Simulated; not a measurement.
TiMo under changes of volume

One of the cells (15.989 Å³/atom); the others are scaled copies at fixed shape and fractional positions:

```
Mo Ti
1.0
     1.59357   -2.36042    0.00000
     1.59357    2.36042    0.00000
     0.00000    0.00000    4.25072
Mo Ti
1 1
Cartesian
  0.0000 0.0000 0.0000
  1.5936 0.0000 2.1254
```

The cell comes from a database or a generator and needn't be the stable form of this composition.

| Item | Value |
| --- | --- |
| Program | unnamed code |
| Functional | PBE |
| Potentials or basis | built-in PAW |
| Cutoff | 420 eV (not typed: the program's choice for these potentials) |
| k mesh | 10 × 10 × 6 |
| Occupations | fermi-dirac, width 0.05 eV |
| Spin | no spin polarisation |

```tsv
volume (Å³/atom)	energy over the lowest point (meV/atom)	pressure (GPa)
15.030	32.23	11.8
15.350	13.36	7.4
15.669	2.87	3.4
15.989	0.00	-0.3
16.309	4.05	-3.6
16.629	?	?
16.948	30.42	-9.3
```

What does the run at 16.629 Å³/atom give?

Energy over the lowest point 14.38 meV/atom; pressure -6.6 GPa.

Worked out: A Birch-Murnaghan fit of order 3 (a polynomial in V^(-2/3)) to the other rows has its minimum at 15.96 Å³/atom with B0 = V·E''(V) = 175 GPa and B' = 3.8 at fixed shape and positions, which overstates the stiffness. It gives 14.40 meV/atom at 16.629 Å³/atom, against the run's 14.38, and -dE/dV = -6.7 GPa, against -6.6.

Energies are extrapolated to zero smearing.

Run times: 7 timed runs behind this (PBE single point; inputs of 2 atoms) took 2.7 to 4.9 s of wall time each (median 3.3 s), on 2 threads of Intel Xeon at 2.7 GHz. Launch command: `dft run input.yaml --threads 2 --pin off --max-ram 5120MiB --backend cpu --events-out ev --progress --plain --runs-dir out`. The hosts were shared with other jobs. The program was a development build.
